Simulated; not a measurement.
# CdSe (F-43m): further runs, part 2 of 2

Earlier steps stand in the parts before.

### 3 Electric field gradients, LDA, spin-orbit coupling, no magnetisation (volume scaled by 0.92)

File input.yaml:

```yaml
crystal:
  lattice:
    - [0.0, 2.9861114612, 2.9861114612]
    - [2.9861114612, 0.0, 2.9861114612]
    - [2.9861114612, 2.9861114612, 0.0]
  atoms:
    - { symbol: Cd, position: [0.0, 0.0, 0.0] }
    - { symbol: Se, position: [0.25, 0.25, 0.25] }
hamiltonian:
  xc: lda
  pseudopotentials: { kind: paw_fr }
magnetization:
  noncollinear: true
  spin_orbit: true
kpoints:
  mp_grid: { grid: [3, 3, 3] }
scf:
  occupations: { method: cold, width: 0.3 }
  convergence: { dr2_threshold: 1.0e-08 }
output:
  forces: true
  stress: true
  eigenvalues: true
  efg: {}
```

Potentials or basis: built-in PAW.

Started as:

```sh
> dft run input.yaml --threads 1 --pin off --max-ram 2560MiB --backend cpu --events-out ev --progress --plain --runs-dir out
```

Standard output:

```text
Warning: output.stress: scf.convergence.dr2_threshold = 1e-8 eV is looser than the 2e-10 eV advised for a printed stress (1e-10 eV for each atom of the cell: 2). What an SCF threshold leaves in a stress goes as its square root, and in the free energy as the threshold itself, and one threshold admits the most on a small cell: of the crystals measured, under no hybrid functional and no lock of the moments, on runs that ended without the residual-converged pass, on stresses that held no estimate of that error, the worst erred by over 100 MPa in a component at 1e-7 eV an atom and by under 5 at 1e-10. Set scf.convergence.dr2_threshold to 2e-10 eV or tighter. The threshold is an SCF's pass mark: one that does not reach it within its budget of iterations ends unconverged, or closes short of it on a stop that the run arms, and scf.convergence.dr2_threshold's page says what that costs each kind of run
Warning: RAYON_NUM_THREADS=1 ignored (pool sized by the plan → 1); use --threads N
Engine: dft, x86_64-unknown-linux-gnu
Pseudopotentials: kind: paw_fr
Pseudopotential: Cd, paw_fr, valence charge 20, recommended cutoff 420 eV (normal), Cd.paw#standard-fr
Pseudopotential: Se, paw_fr, valence charge 16, recommended cutoff 420 eV (normal), Se.paw#standard-fr
Functional definition: SPW92
  exchange = slater_x
  correlation = pw_c
non-collinear run that drives no moment, with spin-orbit: no starting moment large enough to seed its density (crystal.atoms[].spin), no starting occupations that ask for one, no magnetisation constraint and no magnetic field, so the semilocal B_xc is pinned to zero
Crystal: 2 atoms, lattice volume = 53.253 Å³
Basis set: ecut = 420 eV, 1037 PW (Γ)
Bands: 44, of which v1, the nominal top of the filled ones, is band 36 counted from 1 (35 counted from 0)
Symmetry: 24 space group operations + 24 with time reversal
Magnetic group: BNS 216.75 (UNI 1577), of the structure as read, at distance tolerance 3.8e-5 Å
k-points: 4 of 27 (time reversal used)
Projection manifold: j_resolved (fully-relativistic pseudo-atomic orbitals)
Non-local potential: Cd, projectors of the file, l = 0: 3, l = 1: 4, l = 2: 4, l = 3: 2
Non-local potential: Se, projectors of the file, l = 0: 2, l = 1: 4, l = 2: 6, l = 3: 2
PAW form: soft (Blöchl's): semilocal exchange-correlation on the pseudo side does not see the compensation charge
[... 34 lines left out ...]
  E_band       = -877.237232
  E_kinetic    = 626.587869
  E_local      = -6261.056641  (includes V_loc(G=0)·N_el)
  E_nonlocal   = -550.178927
  E_hartree    = 2977.468483
  E_xc         = -279.850483
  E_vxc        = -320.872952  (∫ρ·V_xc dr)
  E_paw        = -5776.069677  (= ΣΔE_a)
  E_vpaw       = -326.651079  (= ΣTr[D̂ρ^β])
  E_aug_tail   = -0.000551  (compensation charges beyond the density's cutoff)
  E_ewald      = -4244.636831
  E_core_change = 2.995202  (= ΣΔE_core)
  E_smearing   = -0.000646  (= −TS)
  E_closure    = -0.000000  (closes the sum)
  Σ components = -13504.742204   (vs F -13504.742204, Δ=0.00e0)
--- Forces (eV/Å), atoms counted from 1 ---
  atom   1  Cd     0.00000000    -0.00000000     0.00000000
  atom   2  Se    -0.00000000     0.00000000     0.00000000
  max |Σ_I F_I| component: 1.16e-16 eV/Å
--- Stress (GPa, compression-positive) ---
        2.084972      -0.000000       0.000000
       -0.000000       2.084972       0.000000
       -0.000000       0.000000       2.084972
  P = ⅓ Tr σ = 2.0850 GPa (20.850 kbar)
--- PAW observables at the nuclei: V_zz in 10²¹ V/m², potentials from the cell's mean, atoms counted from 1 ---
  atom   1  Cd V_zz =    -0.000000   η = 0.0000   by run symmetry: forbidden
            electrostatic potential = -7709.775986 V   contact ρ = none
  atom   2  Se V_zz =    +0.000000   η = 0.0000   by run symmetry: forbidden
            electrostatic potential = -4711.360938 V   contact ρ = none
--- Band table (eV) ---
  k-point 0: bands = ["-93.5456", "-93.5456", "-58.8049", "-58.8049", "-52.9029", "-52.9029", "-52.9029", "-52.9029", "-39.3735", "-39.3735", "-39.3735", "-39.3735", "-38.4789", "-38.4789", "-38.4761", "-38.4761", "-38.4761", "-38.4761", "-4.9208", "-4.9208", "-0.4314", "-0.4314", "-0.4314", "-0.4314", "0.0695", "0.0695", "0.4183", "0.4183", "0.4183", "0.4183", "7.8098", "7.8098", "8.1861", "8.1861", "8.1861", "8.1861", "8.4474", "8.4474", "13.5008", "13.5008", "13.9360", "13.9360", "13.9360", "13.9360"]
  k-point 1: bands = ["-93.5456", "-93.5456", "-58.8050", "-58.8050", "-52.9032", "-52.9032", "-52.9030", "-52.9030", "-39.3735", "-39.3735", "-39.3735", "-39.3734", "-38.4789", "-38.4789", "-38.4761", "-38.4761", "-38.4761", "-38.4760", "-4.5951", "-4.5951", "-0.4140", "-0.3772", "-0.1665", "-0.1665", "0.2144", "0.2144", "0.4628", "0.5116", "0.5310", "0.5310", "4.2006", "4.2006", "7.2725", "7.2725", "7.5086", "7.5341", "10.2741", "10.2741", "14.2849", "14.2849", "14.5091", "14.5092", "14.5257", "14.5257"]
  k-point 2: bands = ["-93.5456", "-93.5456", "-58.8050", "-58.8050", "-52.9032", "-52.9032", "-52.9031", "-52.9031", "-39.3735", "-39.3735", "-39.3735", "-39.3735", "-38.4789", "-38.4789", "-38.4761", "-38.4761", "-38.4761", "-38.4761", "-4.4905", "-4.4905", "-0.3270", "-0.3270", "-0.1509", "-0.1509", "0.2940", "0.2940", "0.4248", "0.4248", "0.6049", "0.6049", "4.4703", "4.4703", "6.3379", "6.3379", "6.4673", "6.4673", "11.2183", "11.2183", "11.8168", "11.8168", "15.9224", "15.9224", "16.6261", "16.6261"]
  k-point 3: bands = ["-93.5456", "-93.5456", "-58.8051", "-58.8051", "-52.9033", "-52.9032", "-52.9031", "-52.9031", "-39.3735", "-39.3735", "-39.3735", "-39.3735", "-38.4789", "-38.4788", "-38.4761", "-38.4761", "-38.4761", "-38.4761", "-4.3840", "-4.3825", "-0.3272", "-0.2741", "-0.2014", "0.0771", "0.2985", "0.3022", "0.4823", "0.5203", "0.8111", "0.9767", "3.6121", "3.7458", "5.1197", "5.1996", "6.5937", "6.6082", "11.7172", "11.7392", "13.5144", "13.6643", "15.5259", "15.7134", "15.9741", "15.9930"]
```

It took 4 s on 1 thread of AMD EPYC 7B13 (Zen 3), shared host; peak memory 0.56 GiB.

These settings aren't checked as converged (typed here: scf.occupations.method = cold; scf.occupations.width = 0.3; kpoints.mp_grid.grid = 3 × 3 × 3; scf.convergence.dr2_threshold = 1e-08): the numbers below hold their error.

What came out:

- Free energy: -13504.7422 eV
- Pressure: 2.1 GPa
- Band gap on the k mesh: 0.26 eV, direct

Caveat: the k mesh is coarse (spacing up to 0.61 Å⁻¹), so the values aren't converged; odd divisions of the mesh miss points on the zone boundary, where band edges often lie, so the gap on the mesh can be too wide; the PAW data sets come from PBE, with cores solved anew for the run's functional, which leaves a small shift of forces and pressure; the thresholds are loose for stress.

### 4 Band structure, HSE06

File input.yaml:

```yaml
crystal:
  lattice: { a: 6.1405424, b: 6.1405424, c: 6.1405424, alpha: 90.0, beta: 90.0, gamma: 90.0 }
  space_group: 216
  reduce_to_primitive: true
  atoms:
    - { symbol: Cd, wyckoff: "4a", position: [0.0, 0.0, 0.0] }
    - { symbol: Se, wyckoff: "4d", position: [0.25, 0.25, 0.75] }
hamiltonian:
  xc: hse06
  pseudopotentials: { kind: nc, source: spms }
kpoints:
  mp_grid: { grid: [5, 5, 5] }
  band_path:
    path:
      - [[0.0, 0.0, 0.0], [0.5, 0.0, 0.5], [0.5, 0.25, 0.75], [0.375, 0.375, 0.75], [0.0, 0.0, 0.0], [0.5, 0.5, 0.5], [0.625, 0.25, 0.625], [0.5, 0.25, 0.75], [0.5, 0.5, 0.5], [0.375, 0.375, 0.75]]
      - [[0.625, 0.25, 0.625], [0.5, 0.0, 0.5]]
    npoints: 4
scf:
  occupations: { method: gaussian, width: 0.02 }
  n_extra_bands: 6
output:
  forces: true
  stress: true
  eigenvalues: true
  fatbands: false
```

Potentials or basis: SPMS NC.

Started as:

```sh
> dft run input.yaml --threads 1 --pin off --max-ram 2560MiB --backend cpu --events-out ev --progress --plain --runs-dir out
```

Run time: 7 min. Hardware: 1 thread of AMD EPYC 7B13 (Zen 3), shared host; peak memory 1.4 GiB.

The run converged. Its results:

```yaml
Free_energy: -7574.1020 eV
Pressure: -0.6 GPa
Band_gap_on_the_k_mesh: 1.63 eV, direct
Band_gap_along_the_path: 1.63 eV, direct
```

Levels at the corners of the path, in eV from the valence-band top:
| point | band 15 | band 16 | band 17 | band 18 | band 19 | band 20 | band 21 | band 22 |
| --- | --- | --- | --- | --- | --- | --- | --- | --- |
| Γ | -8.59 | 0.00 | 0.00 | 0.00 | 1.63 | 7.26 | 7.26 | 7.26 |
| X | -8.19 | -4.09 | -1.82 | -1.82 | 4.21 | 4.92 | 10.18 | 11.49 |
| W | -8.08 | -3.95 | -2.22 | -2.14 | 6.19 | 6.24 | 7.72 | 8.79 |
| K | -8.11 | -3.99 | -2.49 | -1.49 | 4.84 | 6.26 | 9.36 | 9.91 |
| Γ | -8.59 | 0.00 | 0.00 | 0.00 | 1.63 | 7.26 | 7.26 | 7.26 |
| L | -8.27 | -4.38 | -0.73 | -0.73 | 3.52 | 7.72 | 7.72 | 8.43 |
| U | -8.11 | -3.99 | -2.49 | -1.49 | 4.84 | 6.26 | 9.36 | 9.91 |
| W | -8.08 | -3.95 | -2.22 | -2.14 | 6.19 | 6.24 | 7.72 | 8.79 |
| L | -8.27 | -4.38 | -0.73 | -0.73 | 3.52 | 7.72 | 7.72 | 8.43 |
| K | -8.11 | -3.99 | -2.49 | -1.49 | 4.84 | 6.26 | 9.36 | 9.91 |
| U | -8.11 | -3.99 | -2.49 | -1.49 | 4.84 | 6.26 | 9.36 | 9.91 |
| X | -8.19 | -4.09 | -1.82 | -1.82 | 4.21 | 4.92 | 10.18 | 11.49 |

Caveat: the potentials were made for another functional, which shifts forces and pressure; the thresholds are loose for stress.

### 5 The reference run

An earlier run on the cell as given: functional PBE; potentials or basis built-in PAW; cutoff 420 eV (not typed: the program's choice for these potentials); k mesh 8 × 8 × 8; occupations fermi-dirac, width 0.05 eV; no spin polarisation.

* Pressure: 1.3 GPa
* Band gap on the k mesh: 0.55 eV, direct

### 6 The runs side by side

| task | level | potentials or basis | k mesh | cutoff (eV) | smearing | atoms under strain | points for each segment of the path | gap on the mesh (eV) | pressure (GPa) |
| --- | --- | --- | --- | --- | --- | --- | --- | --- | --- |
| elastic constants | revPBE+D3(BJ)-ATM | built-in PAW large core | 6 × 6 × 6 | 420 | fixed | relaxed | - | 0.69 | -1.0 |
| band structure | HSE06 | SPMS NC | 5 × 5 × 5 | 816 | gaussian 0.02 eV | - | 4 | 1.63 | -0.6 |
| single point | PBE | built-in PAW | 8 × 8 × 8 | 420 | fermi-dirac 0.05 eV | - | - | 0.55 | 1.3 |

Alike in all rows: no spin polarisation; cell as given.

Caveats: this set keeps more shells in the core, which shifts pressures and gaps (some runs); the PAW data sets come from PBE, with cores solved anew for the run's functional, which leaves a small shift of forces and pressure (some runs); the potentials were made for another functional, which shifts forces and pressure (some runs); the thresholds are loose for stress (some runs).

Total energies depend on the potentials used, so only differences within one code and one set of settings carry meaning.
